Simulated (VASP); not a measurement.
CuCl2, 3 atoms in the cell. It takes space group P4/mmm (No. 123, tetragonal). The conventional cell has a = 4.521 Å, b = 4.521 Å, c = 4.318 Å, α = 90.00°, β = 90.00°, γ = 90.00°. Around Cu (site symmetry 4/mmm) lie 4 Cl at 2.26 Å. Cl (site symmetry mmm) is surrounded by 2 Cu at 2.26 Å. Measurements of this composition are mostly on another form, of space group No. 12.

| Item | Value |
| --- | --- |
| Program | VASP 6.6.1 |
| Task | single point |
| Functional | PBE |
| Potentials or basis | VASP PAW PBE potentials, release 64 (Cu, Cl) |
| Cutoff | 520 eV |
| k mesh | 4 × 4 × 5 |
| Occupations | methfessel-paxton, width 0.1 eV |
| Spin | no spin polarisation |
| Dipole correction | no |
| Further INCAR settings | ALGO = Normal; EDIFF = 1e-06; NBANDS = 20 |

Potentials or basis: VASP PAW PBE potentials, release 64 (Cu, Cl).

Command:

```console
$ cat potpaw_PBE.64/Cu/POTCAR potpaw_PBE.64/Cl/POTCAR > POTCAR
$ mpirun -np 1 vasp_std > vasp.out
```

Hardware: 1 thread of Intel(R) Xeon(R) Platinum 8488C (Sapphire Rapids), with other jobs on the host.

Problem. How long does it take, and how much memory?

Solution. It took 25 s on 1 thread of Intel(R) Xeon(R) Platinum 8488C (Sapphire Rapids), on a shared host, peak memory 0.19 GiB. Counts: scf iterations 16, k points 18.
